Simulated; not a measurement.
Sn2Ir: relaxation of cell and atoms with PBE

The system is Sn2Ir.

```
Ir Sn
1.0
     0.00000    3.16900    3.16900
     3.16900    0.00000    3.16900
     3.16900    3.16900    0.00000
Ir Sn
1 2
Cartesian
  0.0000 0.0000 0.0000
  4.7535 4.7535 4.7535
  1.5845 1.5845 1.5845
```

| Property | Result |
| --- | --- |
| Program | unnamed code |
| Task | relaxation of cell and atoms |
| Functional | PBE |
| Potentials or basis | built-in PAW |
| Cutoff | 420 eV (not typed: the program's choice for these potentials) |
| k mesh | 7 × 7 × 7 |
| Occupations | fermi-dirac, width 0.05 eV |
| Spin | no spin polarisation |

* Relaxed volume: 22.17 Å³/atom
* Relaxed cell: a = 4.548 Å, b = 4.548 Å, c = 4.548 Å, α = 60.00°, β = 60.00°, γ = 60.00°
* Space group after relaxing (to 0.05 Å): Fm-3m (No. 225)
* Energy gained by relaxing: 14.8 meV/atom
* Ionic steps: 4
* Pressure after relaxing: 0.0 GPa
* Band gap on the k mesh: none (metal or under the smearing width)

Step by step:
```csv
step,energy change (eV),largest force (eV/Å),volume (Å³)
1,0.0000,0.0000,63.65
2,-0.0417,0.0000,66.96
3,-0.0430,0.0000,66.52
4,-0.0444,0.0000,66.52
```

Final structure:
```
Ir Sn
1.0
     0.00000    3.21590    3.21590
     3.21590    0.00000    3.21590
     3.21590    3.21590    0.00000
Ir Sn
1 2
Direct
  0.00000 0.00000 0.00000
  0.75000 0.75000 0.75000
  0.25000 0.25000 0.25000
```

Levels at points of the mesh, in eV from the Fermi level:
| k point | band 18 | band 19 | band 20 | band 21 | band 22 | band 23 | band 24 | band 25 | band 26 | band 27 |
| --- | --- | --- | --- | --- | --- | --- | --- | --- | --- | --- |
| (0.00, 0.00, 0.00) | -4.11 | -2.34 | -1.96 | -1.96 | 3.54 | 3.54 | 3.54 | 3.82 | 3.82 | 3.82 |

Run time: 5.8 s on 2 threads of Arm Neoverse V2, with other jobs on the host, peak memory 0.36 GiB.

Caveat: the plane-wave basis is chosen anew once the cell has moved, so the energies of steps on either side of that aren't comparable. Zero-point motion and thermal expansion aren't in these numbers.
